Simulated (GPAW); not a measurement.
# TaS2: single point with PBE

Crystal: TaS2.

```
Ta S
1.0
     3.35000    0.00000    0.00000
    -1.67500    2.90119    0.00000
     0.00000    0.00000    5.86000
Ta S
1 2
Direct
  0.00000 0.00000 0.00000
  0.66667 0.33333 0.75000
  0.33333 0.66667 0.25000
```

* Program: GPAW 26.7.0
* Task: single point
* Functional: PBE
* Potentials or basis: GPAW PAW data sets (gpaw-data 1.2.1)
* Cutoff: 600 eV
* Basis: pw
* k mesh: 9 × 9 × 5
* Occupations: gaussian, width 0.024 eV
* Spin: no spin polarisation
* Maxiter: 150

- Pressure: 9.5 GPa
- Largest force: 1.298 eV/Å
- Band gap on the k mesh: none (metal or under the smearing width)

Forces in eV/Å, atoms in the order of the input:
```
Ta   0.000  0.000  0.000
S    0.000  0.000 -1.298
S    0.000  0.000  1.298
```

Stress tensor (GPa, compression positive):
```
 7.79  0.00  0.00
 0.00  7.79  0.00
 0.00  0.00 12.82
```

Levels at points of the mesh, in eV from the Fermi level:
| k point | band 11 | band 12 | band 13 | band 14 | band 15 | band 16 |
| --- | --- | --- | --- | --- | --- | --- |
| (0.00, 0.00, 0.00) | -0.80 | -0.80 | 0.02 | 0.02 | 0.28 | 4.09 |

Wall time 32 s on 1 thread of Arm Neoverse V2, on a shared host, peak memory 0.2 GiB.

Caveat: this functional lacks dispersion, which binds the layers, so the pressure and a relaxed spacing across them are unreliable; forces of over 1 eV/Å show positions far from the minimum, so gaps and moduli don't describe the material at rest. Spin-orbit coupling is left out, which matters for the levels of Ta.
